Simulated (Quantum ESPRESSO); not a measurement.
# Bi2Se in Quantum ESPRESSO: work function with PBE

Aim: the work function of Bi2Se with PBE.

Program: Quantum ESPRESSO 7.5. These are calculated values, not measurements. Logs are shortened: lines on timing, memory, paths and dates and some standing lists are left out, and cuts for length are marked.

## (1) The structure

The cell holds a slab with vacuum, 6 atoms: a = 4.255 Å, b = 4.255 Å, c = 34.498 Å, α = 90.00°, β = 90.00°, γ = 87.16°.

## (2) Work function, PBE

Input file pw.in:

```
&CONTROL
  calculation = 'scf'
  prefix = 'pwscf'
  outdir = './tmp'
  pseudo_dir = './pseudo'
  tprnfor = .true.
  disk_io = 'low'
/
&SYSTEM
  ibrav = 0
  celldm(1) = 8
  nat = 6
  ntyp = 2
  ecutwfc = 86
  nbnd = 60
  occupations = 'smearing'
  smearing = 'fd'
  degauss = 0.00367493
/
&ELECTRONS
  conv_thr = 6d-09
  electron_maxstep = 150
  mixing_beta = 0.3
  mixing_mode = 'local-TF'
/
ATOMIC_SPECIES
Bi   208.9804 Bi.upf
Se    78.9710 Se.upf
CELL_PARAMETERS alat
  1.0051853257081   0.0000000000000   0.0000000000000
  0.0498430507007   1.0039488081152   0.0000000000000
  0.0000000000000   0.0000000000000   8.1490016929139
ATOMIC_POSITIONS crystal
Bi     0.3035169926    0.3035169926    0.2174031015
Bi     0.0214351598    0.0214351598    0.4508325189
Se     0.4968376873    0.4968376873    0.4677856787
Se     0.9905905412    0.9905905412    0.5322143213
Bi     0.4659930687    0.4659930687    0.5491674811
Bi     0.1839112359    0.1839112359    0.7825968985
K_POINTS automatic
6 6 1 0 0 0
```

Input file pp_density.in:

```
&INPUTPP
  prefix = 'pwscf'
  outdir = './tmp'
  filplot = 'density.dat'
  plot_num = 0
/
&PLOT
  nfile = 1
  filepp(1) = 'density.dat'
  iflag = 3
  output_format = 6
  fileout = 'density.cube'
/
```

Input file pp_potential.in:

```
&INPUTPP
  prefix = 'pwscf'
  outdir = './tmp'
  filplot = 'potential.dat'
  plot_num = 11
/
&PLOT
  nfile = 1
  filepp(1) = 'potential.dat'
  iflag = 3
  output_format = 6
  fileout = 'potential.cube'
/
```

Input file pp_elf.in:

```
&INPUTPP
  prefix = 'pwscf'
  outdir = './tmp'
  filplot = 'elf.dat'
  plot_num = 8
/
&PLOT
  nfile = 1
  filepp(1) = 'elf.dat'
  iflag = 3
  output_format = 6
  fileout = 'elf.cube'
/
```

Potentials or basis: PseudoDojo 0.4.1 SR PBE standard.

The run is started by

```bash
> OMP_NUM_THREADS=1 mpirun -n 2 pw.x -nk 2 -in pw.in > pw.out
> OMP_NUM_THREADS=1 mpirun -n 1 pp.x -in pp_density.in > pp_density.out
> OMP_NUM_THREADS=1 mpirun -n 1 pp.x -in pp_potential.in > pp_potential.out
> OMP_NUM_THREADS=1 mpirun -n 1 pp.x -in pp_elf.in > pp_elf.out
```

pw.out:

```text
This program is part of the open-source Quantum ESPRESSO suite
     for quantum simulation of materials; please cite
         "P. Giannozzi et al., J. Phys.:Condens. Matter 21 395502 (2009);
         "P. Giannozzi et al., J. Phys.:Condens. Matter 29 465901 (2017);
         "P. Giannozzi et al., J. Chem. Phys. 152 154105 (2020);
     in publications or presentations arising from this work. More details at

     K-points division:     npool     =       2
     Subspace diagonalization in iterative solution of the eigenvalue problem:
     a serial algorithm will be used

     G-vector sticks info
     --------------------
     sticks:   dense  smooth     PW     G-vecs:    dense   smooth      PW
     Sum        1767    1767    503               453675   453675   67357

     Using Slab Decomposition

     bravais-lattice index     =            0
     lattice parameter (alat)  =       8.0000  a.u.
     unit-cell volume          =    4210.4845 (a.u.)^3
     number of atoms/cell      =            6
     number of atomic types    =            2
     number of electrons       =        92.00
     number of Kohn-Sham states=           60
     kinetic-energy cutoff     =      86.0000  Ry
     charge density cutoff     =     344.0000  Ry
     scf convergence threshold =      6.0E-09
     mixing beta               =       0.3000
     number of iterations used =            8  local-TF  mixing
     Exchange-correlation= PBE
                           (   1   4   3   4   0   0   0)

     celldm(1)=   8.000000  celldm(2)=   0.000000  celldm(3)=   0.000000
     celldm(4)=   0.000000  celldm(5)=   0.000000  celldm(6)=   0.000000

     crystal axes: (cart. coord. in units of alat)
               a(1) = (   1.005185   0.000000   0.000000 )
               a(2) = (   0.049843   1.003949   0.000000 )
               a(3) = (   0.000000   0.000000   8.149002 )

     reciprocal axes: (cart. coord. in units 2 pi/alat)
               b(1) = (  0.994841 -0.049391  0.000000 )
               b(2) = (  0.000000  0.996067  0.000000 )
               b(3) = (  0.000000  0.000000  0.122714 )

     PseudoPot. # 1 for Bi read from file:
     Bi.upf
     Pseudo is Norm-conserving + core correction, Zval = 15.0
     Generated using ONCVPSP code by D. R. Hamann
     Using radial grid of 1490 points,  6 beta functions with:
                l(1) =   0
                l(2) =   0
                l(3) =   1
                l(4) =   1
                l(5) =   2
                l(6) =   2

     PseudoPot. # 2 for Se read from file:
     Se.upf
     Pseudo is Norm-conserving + core correction, Zval = 16.0
     Generated using ONCVPSP code by D. R. Hamann
     Using radial grid of 1214 points,  6 beta functions with:
                l(1) =   0
                l(2) =   0
                l(3) =   1
                l(4) =   1
                l(5) =   2
                l(6) =   2

     atomic species   valence    mass     pseudopotential
     Bi               15.00   208.98040     Bi( 1.00)
     Se               16.00    78.97100     Se( 1.00)

     No symmetry found

   Cartesian axes

     site n.     atom                  positions (alat units)
         1        Bi     tau(   1) = (   0.3202190   0.3047155   1.7716182  )
         2        Bi     tau(   2) = (   0.0226147   0.0215198   3.6738350  )
         3        Se     tau(   3) = (   0.5241779   0.4987996   3.8119863  )
         4        Se     tau(   4) = (   1.0451011   0.9945022   4.3370154  )
         5        Bi     tau(   5) = (   0.4916359   0.4678332   4.4751667  )
         6        Bi     tau(   6) = (   0.1940316   0.1846375   6.3773835  )

     number of k points=    20  Fermi-Dirac smearing, width (Ry)=  0.0037
                       cart. coord. in units 2pi/alat
        k(    1) = (   0.0000000   0.0000000   0.0000000), wk =   0.0555556
        k(    2) = (   0.0000000   0.1660111   0.0000000), wk =   0.1111111
        k(    3) = (   0.0000000   0.3320222   0.0000000), wk =   0.1111111
        k(    4) = (   0.0000000  -0.4980334   0.0000000), wk =   0.0555556
        k(    5) = (   0.1658069  -0.0082318   0.0000000), wk =   0.1111111
        k(    6) = (   0.1658069   0.1577793   0.0000000), wk =   0.1111111
[... 12 lines left out ...]
        k(   19) = (  -0.4974207   0.3567177   0.0000000), wk =   0.1111111
        k(   20) = (  -0.4974207  -0.4733379   0.0000000), wk =   0.0555556

     Dense  grid:   453675 G-vectors     FFT dimensions: (  48,  48, 400)

     Initial potential from superposition of free atoms

     starting charge      91.9965, renormalised to      92.0000

     negative rho (up, down):  1.059E-05 0.000E+00
     Starting wfcs are   54 randomized atomic wfcs +    6 random wfcs

     Self-consistent Calculation

     iteration #  1     ecut=    86.00 Ry     beta= 0.30
     Davidson diagonalization with overlap
     c_bands:  1 eigenvalues not converged
     ethr =  1.00E-02,  avg # of iterations = 10.3

     Threshold (ethr) on eigenvalues was too large:
     Diagonalizing with lowered threshold

     Davidson diagonalization with overlap
     ethr =  6.37E-04,  avg # of iterations =  2.2

     negative rho (up, down):  7.114E-04 0.000E+00

     total energy              =   -1141.06835344 Ry
     estimated scf accuracy    <       0.53973777 Ry

     iteration #  2     ecut=    86.00 Ry     beta= 0.30
     Davidson diagonalization with overlap
     ethr =  5.87E-04,  avg # of iterations =  1.1

     negative rho (up, down):  3.235E-03 0.000E+00

     total energy              =   -1141.04844790 Ry
     estimated scf accuracy    <       0.19552045 Ry

     iteration #  3     ecut=    86.00 Ry     beta= 0.30
     Davidson diagonalization with overlap
     ethr =  2.13E-04,  avg # of iterations =  6.0
[... 89 lines left out ...]
     total energy              =   -1141.05282666 Ry
     estimated scf accuracy    <       0.00000011 Ry

     iteration # 14     ecut=    86.00 Ry     beta= 0.30
     Davidson diagonalization with overlap
     ethr =  1.16E-10,  avg # of iterations =  2.7

     total energy              =   -1141.05282686 Ry
     estimated scf accuracy    <       0.00000001 Ry

     iteration # 15     ecut=    86.00 Ry     beta= 0.30
     Davidson diagonalization with overlap
     ethr =  1.55E-11,  avg # of iterations =  2.8

     End of self-consistent calculation

          k = 0.0000 0.0000 0.0000 ( 56533 PWs)   bands (ev):

   -48.5346 -48.5344 -48.5332 -48.5327 -48.5244 -48.5241 -48.5191 -48.5190
   -48.5180 -48.5176 -23.6958 -23.6865 -23.6778 -23.6775 -23.6691 -23.6627
   -23.6519 -23.6513 -23.6392 -23.6345 -22.8140 -22.8140 -22.8072 -22.8072
   -22.8057 -22.8057 -22.8047 -22.8047 -22.7966 -22.7966 -15.1829 -13.6530
   -10.9302 -10.3856 -10.3856  -9.4264  -5.0340  -4.7201  -4.1426  -3.3531
    -2.8480  -2.0240  -0.7835  -0.7185  -0.7119   1.2474   1.2474   1.3510
     1.3511   1.6673   1.7262   2.0749   2.7252   3.1602   3.1870   3.2156
     3.2514   4.0285   4.1048   4.6144

          k = 0.0000 0.1660 0.0000 ( 56670 PWs)   bands (ev):

   -48.5345 -48.5344 -48.5332 -48.5327 -48.5244 -48.5241 -48.5191 -48.5189
   -48.5180 -48.5177 -23.6944 -23.6865 -23.6768 -23.6751 -23.6672 -23.6629
   -23.6527 -23.6516 -23.6397 -23.6355 -22.8132 -22.8132 -22.8078 -22.8078
   -22.8050 -22.8050 -22.8025 -22.8025 -22.7975 -22.7975 -15.0147 -13.5509
   -11.2137 -10.3164 -10.3164  -9.7517  -5.0536  -4.4450  -4.0196  -2.9863
    -2.6536  -2.3086  -0.5960  -0.5874  -0.5439   0.2482   0.2483   0.6511
     1.3493   1.3909   1.3909   1.9057   2.0646   2.6528   3.5430   3.5735
     3.7568   4.2784   4.4060   4.9624
[... 135 lines left out ...]
   -48.5345 -48.5344 -48.5331 -48.5328 -48.5244 -48.5241 -48.5189 -48.5189
   -48.5178 -48.5178 -23.6969 -23.6844 -23.6776 -23.6734 -23.6615 -23.6526
   -23.6512 -23.6500 -23.6442 -23.6373 -22.8100 -22.8100 -22.8078 -22.8078
   -22.8073 -22.8073 -22.8022 -22.8021 -22.7877 -22.7877 -13.9332 -13.4945
   -11.3240 -10.8791  -9.9576  -9.9576  -5.7866  -4.5831  -4.3709  -4.0514
    -3.6095  -2.7910  -0.6951  -0.6951  -0.6200  -0.6200  -0.1839   0.1210
     0.1213   1.2957   1.7098   1.9729   2.0027   2.2508   4.6896   5.0333
     5.4746   5.4890   5.5400   5.5552

          k = 0.3316-0.1825 0.0000 ( 56691 PWs)   bands (ev):

   -48.5344 -48.5344 -48.5330 -48.5329 -48.5244 -48.5241 -48.5190 -48.5189
   -48.5179 -48.5178 -23.6917 -23.6862 -23.6755 -23.6743 -23.6627 -23.6590
   -23.6540 -23.6497 -23.6422 -23.6367 -22.8105 -22.8105 -22.8095 -22.8095
   -22.8061 -22.8061 -22.8003 -22.8002 -22.7931 -22.7930 -14.3442 -13.4398
   -11.6013 -10.6829 -10.0995 -10.0995  -4.9943  -4.5574  -3.5699  -3.2231
    -2.9055  -2.2229  -0.9415  -0.9415  -0.5241  -0.1542  -0.1541   0.4331
     0.5924   0.5924   0.6833   0.9498   1.8168   2.1154   4.1154   4.4895
     5.0043   5.0847   5.1123   5.3072

          k =-0.4974 0.0247 0.0000 ( 56746 PWs)   bands (ev):

   -48.5345 -48.5344 -48.5330 -48.5329 -48.5244 -48.5242 -48.5190 -48.5189
   -48.5179 -48.5177 -23.6919 -23.6878 -23.6758 -23.6737 -23.6643 -23.6608
   -23.6491 -23.6486 -23.6404 -23.6382 -22.8123 -22.8123 -22.8103 -22.8103
   -22.8053 -22.8053 -22.8002 -22.8002 -22.7913 -22.7913 -13.9863 -13.7614
   -11.5031 -11.2336 -10.0890 -10.0890  -4.2270  -3.8824  -3.0259  -2.7737
    -2.6639  -2.4778  -1.5412  -1.5412  -0.5178  -0.4389  -0.1049  -0.1048
     0.1102   0.2566   0.8180   1.2633   1.6892   1.6892   4.4280   4.4337
     4.6493   4.8106   5.2231   5.3785

          k =-0.4974 0.1907 0.0000 ( 56692 PWs)   bands (ev):

   -48.5345 -48.5344 -48.5331 -48.5328 -48.5244 -48.5242 -48.5190 -48.5189
   -48.5179 -48.5177 -23.6954 -23.6852 -23.6770 -23.6729 -23.6631 -23.6575
   -23.6511 -23.6477 -23.6421 -23.6379 -22.8103 -22.8103 -22.8101 -22.8101
   -22.8061 -22.8061 -22.8012 -22.8012 -22.7894 -22.7894 -13.9188 -13.6739
   -11.3973 -11.1181 -10.0236 -10.0236  -4.5834  -4.3092  -4.0999  -3.7777
    -2.9516  -2.5852  -1.4144  -1.4144  -0.3831  -0.1073   0.0099   0.0101
     0.7670   0.7670   1.1104   1.2561   1.8153   1.8831   4.5565   4.6990
     4.8577   5.0041   5.4127   5.6049

          k =-0.4974 0.3567 0.0000 ( 56776 PWs)   bands (ev):

   -48.5345 -48.5343 -48.5332 -48.5327 -48.5244 -48.5241 -48.5189 -48.5189
   -48.5179 -48.5178 -23.7010 -23.6859 -23.6791 -23.6709 -23.6621 -23.6507
   -23.6488 -23.6476 -23.6443 -23.6381 -22.8106 -22.8106 -22.8076 -22.8076
   -22.8070 -22.8070 -22.8031 -22.8031 -22.7845 -22.7845 -13.7734 -13.4869
   -11.1597 -10.8539  -9.8844  -9.8844  -5.8467  -5.5820  -4.4857  -4.1167
    -3.6698  -3.4254  -1.1305  -1.1305  -0.4599  -0.4599   0.2672   0.2673
     0.6065   0.9317   1.8374   2.0833   2.4292   2.6009   4.9877   4.9905
     5.2373   5.4248   5.4583   5.6892

          k =-0.4974-0.4733 0.0000 ( 56834 PWs)   bands (ev):

   -48.5345 -48.5343 -48.5333 -48.5326 -48.5245 -48.5241 -48.5189 -48.5189
   -48.5179 -48.5178 -23.7038 -23.6877 -23.6801 -23.6697 -23.6623 -23.6497
   -23.6457 -23.6452 -23.6452 -23.6382 -22.8110 -22.8110 -22.8081 -22.8081
   -22.8062 -22.8062 -22.8038 -22.8038 -22.7816 -22.7816 -13.6949 -13.3864
   -11.0238 -10.6989  -9.8100  -9.8100  -6.3114  -6.1226  -4.8543  -4.6525
    -3.6699  -3.3474  -1.0473  -1.0473  -0.8598  -0.8598   0.4142   0.4142
     0.9821   1.3419   2.0349   2.1867   2.2390   2.7120   4.4250   4.4250
     5.9172   5.9384   5.9825   6.3012

     the Fermi energy is    -0.1430 ev

!    total energy              =   -1141.05282626 Ry
     estimated scf accuracy    <          4.3E-09 Ry
     smearing contrib. (-TS)   =      -0.00502173 Ry
     internal energy E=F+TS    =   -1141.04780453 Ry

     The total energy is F=E-TS. E is the sum of the following terms:
     one-electron contribution =   -5164.26339083 Ry
     hartree contribution      =    2588.90484933 Ry
     xc contribution           =    -269.44736996 Ry
     ewald contribution        =    1703.75810693 Ry

     convergence has been achieved in  15 iterations

     Forces acting on atoms (cartesian axes, Ry/au):

     atom    1 type  1   force =     0.00000185    0.00000197    0.00016414
     atom    2 type  1   force =     0.00014111    0.00013393   -0.00497060
     atom    3 type  2   force =    -0.00333487   -0.00317282   -0.02634749
     atom    4 type  2   force =     0.00332473    0.00316355    0.02634764
     atom    5 type  1   force =    -0.00013584   -0.00012951    0.00497060
     atom    6 type  1   force =     0.00000302    0.00000287   -0.00016429

     Total force =     0.038473     Total SCF correction =     0.000165

=------------------------------------------------------------------------------=
   JOB DONE.
=------------------------------------------------------------------------------=
```

Wall time 19 min (2 MPI ranks of Arm Neoverse V1, shared host); peak memory 2.4 GiB.

Results:

* Free energy: -15524.8146 eV
* Largest force: 0.688 eV/Å
* Band gap on the k mesh: none (metal or under the smearing width)
* Work function of the upper face: 4.82 eV
* Work function of the lower face: 4.82 eV

Forces in eV/Å, atoms in the order of the input:
```
Bi   0.000  0.000  0.004
Bi   0.004  0.003 -0.128
Se  -0.086 -0.082 -0.677
Se   0.085  0.081  0.677
Bi  -0.003 -0.003  0.128
Bi   0.000  0.000 -0.004
```

Levels at points of the mesh, in eV from the Fermi level:
```tsv
k point	band 44	band 45	band 46	band 47	band 48	band 49
(0.00, 0.00, 0.00)	-0.58	-0.57	1.39	1.39	1.49	1.49
(0.00, -0.50, 0.00)	-1.40	-0.37	-0.30	0.04	0.04	0.25
(-0.50, 0.00, 0.00)	-1.40	-0.37	-0.30	0.04	0.04	0.25
(-0.50, -0.50, 0.00)	-0.90	-0.72	-0.72	0.56	0.56	1.13
```

Caveat: spin-orbit coupling is left out, which moves the levels of the heavy elements.
